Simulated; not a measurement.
The system is MnPd.

```xyz
2
Lattice="2.8770 0.0000 0.0000 0.0000 2.8770 0.0000 0.0000 0.0000 3.5850" Properties=species:S:1:pos:R:3 pbc="T T T"
Pd    1.4385    1.4385    1.7925
Mn    0.0000    0.0000    0.0000
```

```yaml
Program: an electronic-structure code
Task: relaxation of cell and atoms
Functional: BLYP
Potentials_or_basis: built-in PAW
Cutoff: "420 eV (not typed: the program's choice for these potentials)"
k_mesh: 9 × 9 × 8
Occupations: fermi-dirac, width 0.05 eV
Spin: collinear spin, ferromagnetic start
Starting_moments: "[0.0, 4.0] μB"
```

At the start: volume 14.84 Å³/atom.

Question: How do energy, volume and symmetry change on relaxing?

Answer: It ends after 8 steps and the volume is 15.99 Å³/atom (+7.8 %); space group P4/mmm (No. 123, to 0.05 Å); moment 4.44 μB per cell.

Step by step:
| step | energy change (eV) | largest force (eV/Å) | volume (Å³) |
| --- | --- | --- | --- |
| 1 | 0.0000 | 0.0000 | 29.67 |
| 2 | -0.0853 | 0.0000 | 32.58 |
| 3 | -0.0941 | 0.0000 | 32.14 |
| 4 | -0.0961 | 0.0000 | 31.99 |
| 5 | -0.0961 | 0.0000 | 31.96 |
| 6 | -0.0975 | 0.0000 | 31.96 |
| 7 | -0.0976 | 0.0000 | 31.99 |
| 8 | -0.0976 | 0.0000 | 31.99 |

Final structure:
```
Pd Mn
1.0
     3.04451    0.00000    0.00000
     0.00000    3.04451    0.00000
     0.00000    0.00000    3.45090
Pd Mn
1 1
Direct
  0.50000 0.50000 0.50000
  0.00000 0.00000 0.00000
```

Caveat: the plane-wave basis is chosen anew once the cell has moved, so the energies of steps on either side of that aren't comparable; the PAW data sets come from PBE, with cores solved anew for the run's functional, which leaves a small shift of forces and pressure.

Cost: the BLYP cell relaxation behind this (2 atoms in its input) took 13 s of wall time on 2 threads of Intel Xeon 6975P-C (Granite Rapids), with a peak memory of 0.46 GiB. Launch command: `dft run input.yaml --threads 2 --pin off --max-ram 5632MiB --backend cpu --events-out ev --progress --plain --runs-dir out`. The host was shared, and the program was a development build.
